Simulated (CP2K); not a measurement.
# AlP (F-43m) in CP2K: further runs

One crystal, AlP, is run at these levels: PBE; tasks: band structure.

Program: CP2K 2026.2. These are calculated values, not measurements. Logs are shortened: lines on timing, memory, paths and dates and some standing lists are left out, and cuts for length are marked.

## (1) The cell of the first run

Symmetry: F-43m, No. 216, cubic system. Conventional cell: a = 5.451 Å, b = 5.451 Å, c = 5.451 Å, α = 90.00°, β = 90.00°, γ = 90.00°. P (site symmetry -43m) has 4 Al at 2.36 Å as nearest neighbours. Around Al (site symmetry -43m) lie 4 P at 2.36 Å.

## (2) Band structure, PBE (strain_c = 0)

alp_bands.inp reads:

```
&GLOBAL
  PROJECT alp_bands
  RUN_TYPE ENERGY_FORCE
  PRINT_LEVEL LOW
&END GLOBAL
&FORCE_EVAL
  METHOD QS
  STRESS_TENSOR ANALYTICAL
  &DFT
    BASIS_SET_FILE_NAME BASIS_MOLOPT_UZH
    POTENTIAL_FILE_NAME POTENTIAL_UZH
    &MGRID
      CUTOFF 450
      REL_CUTOFF 60
      NGRIDS 5
    &END MGRID
    &QS
      METHOD GPW
      EPS_DEFAULT 1.0E-10
    &END QS
    &KPOINTS
      SCHEME MONKHORST-PACK 8 8 8
      GAMMA_CENTERED T
      SYMMETRY T
      SYMMETRY_BACKEND SPGLIB
    &END KPOINTS
    &SCF
      SCF_GUESS ATOMIC
      EPS_SCF 1.0E-6
      MAX_SCF 100
      ADDED_MOS 10
      CHOLESKY OFF
      EPS_EIGVAL 1.0E-7
      &DIAGONALIZATION ON
        ALGORITHM STANDARD
      &END DIAGONALIZATION
      &MIXING ON
        METHOD BROYDEN_MIXING
        ALPHA 0.4
        BETA 1.5
        NBUFFER 8
      &END MIXING
      &SMEAR ON
        METHOD FERMI_DIRAC
        ELECTRONIC_TEMPERATURE [K] 580.226
      &END SMEAR
    &END SCF
    &XC
      &XC_FUNCTIONAL
        &GGA_X_PBE
        &END GGA_X_PBE
        &GGA_C_PBE
        &END GGA_C_PBE
      &END XC_FUNCTIONAL
    &END XC
    &PRINT
      &KPOINTS ON
      &END KPOINTS
      &MULLIKEN ON
      &END MULLIKEN
      &MO ON
        ENERGIES T
        OCCUPATION_NUMBERS T
        &EACH
          QS_SCF 0
        &END EACH
        ADD_LAST NUMERIC
      &END MO
      &BAND_STRUCTURE
        FILE_NAME bands.bs
        ADDED_MOS 4
        &KPOINT_SET
          UNITS B_VECTOR
          NPOINTS 6
          SPECIAL_POINT GAMMA 0.00000000 0.00000000 0.00000000
          SPECIAL_POINT X 0.50000000 0.00000000 0.50000000
          SPECIAL_POINT W 0.50000000 0.25000000 0.75000000
          SPECIAL_POINT K 0.37500000 0.37500000 0.75000000
          SPECIAL_POINT GAMMA 0.00000000 0.00000000 0.00000000
          SPECIAL_POINT L 0.50000000 0.50000000 0.50000000
          SPECIAL_POINT U 0.62500000 0.25000000 0.62500000
          SPECIAL_POINT W 0.50000000 0.25000000 0.75000000
          SPECIAL_POINT L 0.50000000 0.50000000 0.50000000
          SPECIAL_POINT K 0.37500000 0.37500000 0.75000000
        &END KPOINT_SET
        &KPOINT_SET
          UNITS B_VECTOR
          NPOINTS 6
          SPECIAL_POINT U 0.62500000 0.25000000 0.62500000
          SPECIAL_POINT X 0.50000000 0.00000000 0.50000000
        &END KPOINT_SET
      &END BAND_STRUCTURE
    &END PRINT
  &END DFT
  &SUBSYS
    &CELL
      ABC 3.8544390642 3.8544390643 3.8544390643
      ALPHA_BETA_GAMMA 60.0000000001 60.0000000007 60.0000000005
      PERIODIC XYZ
    &END CELL
    &COORD
      SCALED
      P   0.7500000000 0.7500000000 0.7500000000
      Al  0.0000000000 0.0000000000 0.0000000000
    &END COORD
    &KIND P
      BASIS_SET TZVP-MOLOPT-PBE-GTH-q5
      POTENTIAL GTH-PBE-q5
    &END KIND
    &KIND Al
      BASIS_SET TZVP-MOLOPT-PBE-GTH-q3
      POTENTIAL GTH-PBE-q3
    &END KIND
    &PRINT
      &ATOMIC_COORDINATES ON
      &END ATOMIC_COORDINATES
      &CELL ON
      &END CELL
    &END PRINT
  &END SUBSYS
  &PRINT
    &FORCES ON
    &END FORCES
    &STRESS_TENSOR ON
    &END STRESS_TENSOR
  &END PRINT
&END FORCE_EVAL
```

Potentials or basis: POTENTIAL_UZH P GTH-PBE-q5, Al GTH-PBE-q3; TZVP-MOLOPT-PBE-GTH basis.

Run with:

```sh
$ OMP_NUM_THREADS=1 cp2k.psmp -i alp_bands.inp -o alp_bands.out
```

alp_bands.out:

```text

 CP2K| version string:                                       CP2K version 2026.2
 CP2K| Input file name                                             alp_bands.inp

 GLOBAL| Force Environment number                                              1
 GLOBAL| Basis set file name                                    BASIS_MOLOPT_UZH
 GLOBAL| Potential file name                                       POTENTIAL_UZH
 GLOBAL| MM Potential file name                                     MM_POTENTIAL
 GLOBAL| Coordinate file name                                      __STD_INPUT__
 GLOBAL| Method name                                                        CP2K
 GLOBAL| Project name                                                  alp_bands
 GLOBAL| Run type                                                   ENERGY_FORCE
 GLOBAL| FFT library                                                       FFTW3
[... 8 lines left out ...]
 GLOBAL| CPU model name                                                  UNKNOWN

 CELL| Volume [angstrom^3]:                                            40.491937
 CELL| Vector a [angstrom]:       3.854     0.000     0.000   |a| =     3.854439
 CELL| Vector b [angstrom]:       1.927     3.338     0.000   |b| =     3.854439
 CELL| Vector c [angstrom]:       1.927     1.113     3.147   |c| =     3.854439
 CELL| Angle (b,c), alpha [degree]:                                    60.000000
 CELL| Angle (a,c), beta  [degree]:                                    60.000000
 CELL| Angle (a,b), gamma [degree]:                                    60.000000
 CELL| Numerically orthorhombic:                                              NO
 CELL| Periodicity                                                           XYZ

 CELL_REF| Volume [angstrom^3]:                                        40.491937
 CELL_REF| Vector a [angstrom     3.854     0.000     0.000   |a| =     3.854439
 CELL_REF| Vector b [angstrom     1.927     3.338     0.000   |b| =     3.854439
 CELL_REF| Vector c [angstrom     1.927     1.113     3.147   |c| =     3.854439
 CELL_REF| Angle (b,c), alpha [degree]:                                60.000000
 CELL_REF| Angle (a,c), beta  [degree]:                                60.000000
 CELL_REF| Angle (a,b), gamma [degree]:                                60.000000
 CELL_REF| Numerically orthorhombic:                                          NO
 CELL_REF| Periodicity                                                       XYZ
[... 12 lines left out ...]
                             - Atoms:                                          2
                             - Shell sets:                                     2
                             - Shells:                                        14
                             - Primitive Cartesian functions:                  8
                             - Cartesian basis functions:                     36
                             - Spherical basis functions:                     34

  Maximum angular momentum of- Orbital basis functions:                        2
                             - Local part of the GTH pseudopotential:          0
                             - Non-local part of the GTH pseudopotential:      2

 MODULE QUICKSTEP: ATOMIC COORDINATES IN ANGSTROM

   Atom Kind Element         X             Y             Z       Z(eff)     Mass
      1    1 P    15      5.781659      3.338042      2.360352   5.0000  30.9738
      2    2 Al   13      0.000000      0.000000      0.000000   3.0000  26.9815

 SCF PARAMETERS         Density guess:                                    ATOMIC
[... 9 lines left out ...]
                        --------------------------------------------------------
                        level_shift [a.u.]:                             0.000000
                        added MOs                                        10    0
                        --------------------------------------------------------
                        Mixing method:                            BROYDEN_MIXING
[... 11 lines left out ...]
 *******************************************************************************
 BRILLOUIN| K-point scheme                                        Monkhorst-Pack
 BRILLOUIN| K-Point grid                                             8    8    8
 BRILLOUIN| Gamma-centered k-point mesh                                     ON
 BRILLOUIN| K-point symmetry accuracy                               0.100000E-05
 BRILLOUIN| K-Point point group symmetrization                                ON
 BRILLOUIN| Symmetry backend                                             SPGLIB
 BRILLOUIN| Symmetry reduction method                                    SPGLIB
 BRILLOUIN| Wavefunction type                                            COMPLEX
 BRILLOUIN| List of Kpoints [2 Pi/Bohr]                                       29
 BRILLOUIN| Number           Weight            X              Y              Z
 BRILLOUIN|     1           0.01562       -0.37500       -0.37500       -0.37500
[... 45 lines left out ...]
     3 Broy./Diag. 0.40E+00    1.7     0.08880879        -8.5539803638 -5.50E-02
     4 Broy./Diag. 0.40E+00    1.7     0.00542660        -8.6966600676 -1.43E-01
     5 Broy./Diag. 0.40E+00    1.7     0.00354841        -8.6973848992 -7.25E-04
     6 Broy./Diag. 0.40E+00    1.7     0.00326580        -8.7006922725 -3.31E-03
     7 Broy./Diag. 0.40E+00    1.7     0.00019604        -8.7038647513 -3.17E-03
     8 Broy./Diag. 0.40E+00    1.7     0.00029189        -8.7073116221 -3.45E-03
     9 Broy./Diag. 0.40E+00    1.7     0.00008162        -8.7076594245 -3.48E-04
    10 Broy./Diag. 0.40E+00    1.8     0.00007719        -8.7076950028 -3.56E-05
    11 Broy./Diag. 0.40E+00    1.7     0.00001116        -8.7076281918  6.68E-05
    12 Broy./Diag. 0.40E+00    1.7     0.00000327        -8.7076018754  2.63E-05
    13 Broy./Diag. 0.40E+00    1.7     0.00000198        -8.7076051793 -3.30E-06
    14 Broy./Diag. 0.40E+00    1.8     0.00000016        -8.7076062367 -1.06E-06

  *** SCF run converged in    14 steps ***

  Electronic density on regular grids:         -8.0000000000        0.0000000000
  Core density on regular grids:                7.9999999985       -0.0000000015
  Total charge density on r-space grids:       -0.0000000015
  Total charge density g-space grids:          -0.0000000015

  Overlap energy of the core charge distribution:               0.00000000001045
  Self energy of the core charge distribution:                -22.03780309675867
  Core Hamiltonian energy:                                      4.75735593270398
  Hartree energy:                                              11.07928210453394
  Exchange-correlation energy:                                 -2.50644117709709
  Electronic entropic energy:                                  -0.00000000007112
  Fermi energy:                                                 0.18249788324356

  Total energy:                                                -8.70760623667850
  Total energy (extrapolated to T->0):                         -8.70760623664294

 MO| EIGENVALUES AND OCCUPATION NUMBERS FOR K POINT 1
 MO|
 MO|  Index      Eigenvalue [a.u.]        Eigenvalue [eV]             Occupation
 MO|      1              -0.223966              -6.094427               2.000000
 MO|      2              -0.026128              -0.710992               2.000000
 MO|      3               0.126984               3.455407               2.000000
 MO|      4               0.126984               3.455411               2.000000
 MO|      5               0.263066               7.158400               0.000000
 MO|      6               0.344769               9.381637               0.000000
 MO|      7               0.344770               9.381667               0.000000
 MO|      8               0.479468              13.046979               0.000000
 MO|      9               0.577960              15.727085               0.000000
 MO|     10               0.577960              15.727088               0.000000
 MO|     11               0.663558              18.056329               0.000000
 MO|     12               0.773094              21.036965               0.000000
 MO|     13               0.773095              21.036973               0.000000
[... 259 lines left out ...]
 MO|      4               0.104178               2.834834               2.000000
 MO|      5               0.302329               8.226789               0.000000
 MO|      6               0.338927               9.222668               0.000000
 MO|      7               0.391480              10.652704               0.000000
 MO|      8               0.426769              11.612973               0.000000
 MO|      9               0.548311              14.920307               0.000000
 MO|     10               0.611859              16.649518               0.000000
 MO|     11               0.703776              19.150714               0.000000
 MO|     12               0.751644              20.453260               0.000000
 MO|     13               0.827824              22.526225               0.000000
 MO|     14               0.864973              23.537109               0.000000
 MO| Sum:                                                               8.000000
 MO| E(Fermi):            0.182498 a.u.          4.966020 eV
 MO| Band gap:            0.198151 a.u.          5.391955 eV

 [... the levels of further k-points ...]

 !-----------------------------------------------------------------------------!
                     Mulliken Population Analysis

 #  Atom  Element  Kind  Atomic population                           Net charge
       1     P        1          5.571441                             -0.571441
       2     Al       2          2.428559                              0.571441
 # Total charge                              8.000000                 -0.000000

 !-----------------------------------------------------------------------------!

 KPOINTS| Band Structure Calculation
 KPOINTS| Number of k-point sets                                               2
 KPOINTS| Number of added MOs/bands                                            4
 KPOINTS| Number of k-points in set    1                                      55
 KPOINTS| In units of b-vector [2pi/Bohr]
 KPOINTS| Special point     1       GAMMA     0.000000     0.000000     0.000000
 KPOINTS| Special point     2           X     0.500000     0.000000     0.500000
 KPOINTS| Special point     3           W     0.500000     0.250000     0.750000
 KPOINTS| Special point     4           K     0.375000     0.375000     0.750000
 KPOINTS| Special point     5       GAMMA     0.000000     0.000000     0.000000
 KPOINTS| Special point     6           L     0.500000     0.500000     0.500000
 KPOINTS| Special point     7           U     0.625000     0.250000     0.625000
 KPOINTS| Special point     8           W     0.500000     0.250000     0.750000
 KPOINTS| Special point     9           L     0.500000     0.500000     0.500000
 KPOINTS| Special point    10           K     0.375000     0.375000     0.750000
 KPOINTS| Number of k-points in set    2                                       7
 KPOINTS| In units of b-vector [2pi/Bohr]
 KPOINTS| Special point     1           U     0.625000     0.250000     0.625000
 KPOINTS| Special point     2           X     0.500000     0.000000     0.500000

 ENERGY| Total FORCE_EVAL ( QS ) energy [hartree]             -8.707606569760113

 FORCES| Atomic forces [hartree/bohr]
 FORCES|   Atom     x               y               z               |f|
 FORCES|      1 -1.39585395E-09  4.26851667E-08  9.18755504E-08   1.01316774E-07
 FORCES|      2  7.42031528E-10 -4.30626358E-08 -9.21424710E-08   1.01711239E-07
 FORCES| Sum    -6.53822418E-10 -3.77469125E-10 -2.66920680E-10
 FORCES| Total atomic force                                       8.00757981E-10

 STRESS| Analytical stress tensor [bar]
 STRESS|                        x                   y                   z
 STRESS|      x        2.77645202673E+04   1.39047032373E-02   1.22371609616E-02
 STRESS|      y        1.39047032373E-02   2.77645589736E+04  -1.99661327838E-01
 STRESS|      z        1.22371609616E-02  -1.99661327838E-01   2.77652131707E+04
 STRESS| 1/3 Trace                                             2.77647641372E+04
 STRESS| Determinant                                           2.14033604449E+13

 STRESS| Eigenvectors and eigenvalues of the analytical stress tensor [bar]
 STRESS|                        1                   2                   3
 STRESS| Eigenvalues   2.77644927055E+04   2.77645303274E+04   2.77652693787E+04
 STRESS|      x           0.519280353286      0.854536865647      0.010707938257
 STRESS|      y          -0.821253310732      0.502442578321     -0.270359862222
 STRESS|      z          -0.236412593367      0.131598635024      0.962699789632
```

Wall time 29 s (1 thread of Arm Neoverse V1, shared host); peak memory 0.27 GiB.

What came out:

```
Free energy             : -236.9460 eV
Pressure                : 2.8 GPa
Band gap on the k mesh  : 1.64 eV, indirect (least direct gap 3.35 eV)
Band gap along the path : 1.64 eV, indirect (least direct gap 3.35 eV)
Mulliken charges        : P -0.57; Al +0.57 e
```

Levels at the corners of the path, in eV from the valence-band top:
| point | band 1 | band 2 | band 3 | band 4 | band 5 | band 6 | band 7 | band 8 |
| --- | --- | --- | --- | --- | --- | --- | --- | --- |
| Γ | -11.55 | 0.00 | 0.00 | 0.00 | 3.35 | 4.62 | 4.62 | 4.62 |
| X | -9.19 | -5.34 | -2.11 | -2.11 | 1.64 | 2.63 | 11.21 | 11.21 |
| W | -9.14 | -4.94 | -3.19 | -2.83 | 4.48 | 6.10 | 6.71 | 6.86 |
| K | -9.23 | -5.05 | -3.44 | -1.74 | 2.55 | 5.40 | 8.92 | 9.27 |
| Γ | -11.55 | 0.00 | 0.00 | 0.00 | 3.35 | 4.62 | 4.62 | 4.62 |
| L | -9.86 | -5.56 | -0.77 | -0.77 | 2.89 | 5.13 | 5.13 | 9.65 |
| U | -9.23 | -5.05 | -3.44 | -1.74 | 2.55 | 5.40 | 8.92 | 9.27 |
| W | -9.14 | -4.94 | -3.19 | -2.83 | 4.48 | 6.10 | 6.71 | 6.86 |
| L | -9.86 | -5.56 | -0.77 | -0.77 | 2.89 | 5.13 | 5.13 | 9.65 |
| K | -9.23 | -5.05 | -3.44 | -1.74 | 2.55 | 5.40 | 8.92 | 9.27 |
| U | -9.23 | -5.05 | -3.44 | -1.74 | 2.55 | 5.40 | 8.92 | 9.27 |
| X | -9.19 | -5.34 | -2.11 | -2.11 | 1.64 | 2.63 | 11.21 | 11.21 |

Caveat: Mulliken charges move with the basis; the basis of atomic orbitals isn't converged, which shifts pressures, moduli and gaps.

[end of part 1 of 2]
